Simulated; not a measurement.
## Electrostatic potentials at the O nuclei in KNaLaTaO₅

Cell: a computed structure from the Materials Project (it need not be an observed phase), taken as it stands.

Space group P4/nmm:1 (No. 129); a = 5.8491, c = 8.3603 Å.

| site | Wyckoff | site symmetry | x | y | z |
| --- | --- | --- | --- | --- | --- |
| K | 2a | -4m2 | 0.5000 | 0.5000 | 0.0000 |
| Na | 2c | 4mm | 0.5000 | 0.0000 | 0.2411 |
| La | 2b | -4m2 | 0.5000 | 0.5000 | 0.5000 |
| Ta | 2c | 4mm | 0.0000 | 0.5000 | 0.2540 |
| O9 | 2c | 4mm | 0.0000 | 0.5000 | 0.0319 |
| O10 | 8j | ..m | 0.7716 | 0.2716 | 0.3247 |

One atom of each set is listed.

Computed with an electronic-structure code: DFT, PBE, plane waves and PAW, scalar-relativistic, 420 eV cutoff, Γ-centred 4×4×3 k-points, Fermi–Dirac smearing 0.02 eV.

The potential at a nucleus is that of all electrons and the other nuclei. A higher potential binds the core electrons more strongly, so differences between sites of one element are the initial-state part of core-level shifts.

Task: Rank the O sites by the potential at the nucleus, lowest first, and give each against the lowest.
A. O10: 1 Ta at 1.98 Å, 1 Na at 2.35 Å; also 2 La at 2.54 Å
B. O9: 1 Ta at 1.86 Å, 1 Na at 2.28 Å, angle 180°; also 4 K at 2.94 Å

Result: A (0.00 V), B (0.46 V).

The run behind this (18 atoms in its input) needed 27 s of wall time on one thread of Arm Neoverse V2. Command: `dft run input.yaml --threads 1 --pin off --max-ram 2560MiB --backend cpu --events-out ev --progress --plain --runs-dir out`. The host was shared, so the time is rough. The program was a development build.
